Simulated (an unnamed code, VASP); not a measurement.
**TiB: VASP beside the unnamed code**

```
CELL_PARAMETERS angstrom
0.00000 2.10100 2.03797
2.10100 0.00000 2.03797
2.10100 2.10100 0.00000
ATOMIC_POSITIONS crystal
Ti 0.75000 0.75000 0.75000
B 0.00000 0.00000 0.00000
```

Change from the starting cell: strain +0.000 along x and y, -0.030 along z, atoms carried along.

Alike in both runs: task single point; functional PBE; k mesh 20 × 20 × 20; occupations gaussian, width 0.15 eV; no spin polarisation.

|  | VASP | unnamed code |
| --- | --- | --- |
| version | VASP 6.6.1 | unnamed code |
| potentials or method | VASP PAW PBE potentials, release 64 (Ti_sv, B) | scalar-relativistic, plane waves, PAW |
| plane-wave cutoff (eV) | 520 | 420 |
| valence electrons in the cell | 15 | 15 |

```tsv
	VASP	unnamed code	unnamed code less VASP
gap on the k mesh at the Fermi level (eV)	none	none	-
pressure (GPa)	133.2	133.7	+0.54
largest component of the traceless stress (GPa)	5.36	5.42	+0.055
```

A gap of «none» marks a metal or a gap that the smearing closes.

Caveats: the cell as given lies far from equilibrium; so large a pressure means that the cell lies far from this level's equilibrium, or that cutoff or potentials fall short (VASP).
